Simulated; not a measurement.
# MgRh: course of a relaxation

Theory: DFT PBEsol, scalar-relativistic, plane waves, PAW. (420 eV cutoff, 14×14×14 k-mesh, Gaussian smearing of 0.10 eV, no spin polarisation)

What was changed in AlRu: Al → Mg, Ru → Rh on all its sites, cell and atoms relaxed.

Command:

```bash
dft run input.yaml --threads 1 --pin off --max-ram 2560MiB --backend cpu --events-out ev --progress --plain --runs-dir out
```

Input:

```yaml
crystal:
  lattice:
    - [3.0958990474, 0.0, 0.0]
    - [0.0, 3.0958990474, 0.0]
    - [0.0, 0.0, 3.0958990474]
  atoms:
    - { symbol: Mg, position: [0.0, 0.0, 0.0] }
    - { symbol: Rh, position: [0.5, 0.5, 0.5] }
basis:
  ecutwfc: 420
kpoints:
  mp_grid: { grid: [14, 14, 14] }
hamiltonian:
  xc: pbesol
scf:
  occupations: { method: gaussian, width: 0.1 }
output:
  forces: true
  stress: true
  eigenvalues: true
relax:
  adjacent_minimum: "off"
  f_tol: 0.01
  max_steps: 60
  cell: { stress_tol: 0.1 }
```

F is the free energy. Steps run on the plane waves of an earlier cell, but the last one, and at times one on the way, on a freshly chosen basis, so a repeated geometry can differ a little in energy.

Steps:

```csv
step,F − F(1) (eV),largest force component (eV/Å),V (Å³/atom),P (GPa)
1,0.0000,0.000,14.836,-1.60
2,-0.0020,0.000,14.617,0.25
3,-0.0020,0.000,14.647,-0.01
4,-0.0019,0.000,14.647,0.00
```

Relaxed structure:

```yaml
crystal:
  lattice:
    - [3.08263, 0.00000, 0.00000]
    - [0.00000, 3.08263, 0.00000]
    - [0.00000, 0.00000, 3.08263]
  atoms:
    - { symbol: Mg, position: [0.00000, 0.00000, 0.00000] }
    - { symbol: Rh, position: [0.50000, 0.50000, 0.50000] }
```

Symmetry: Pm-3m, No. 221, cubic system. Conventional cell: a = 3.083 Å, b = 3.083 Å, c = 3.083 Å, α = 90.00°, β = 90.00°, γ = 90.00°. Around Mg (site symmetry m-3m) lie 8 Rh at 2.67 Å. Around Rh (site symmetry m-3m) lie 8 Mg at 2.67 Å.

The run converged. It took 13 s on 1 thread of Arm Neoverse V2, with other jobs on the host, peak memory 0.35 GiB.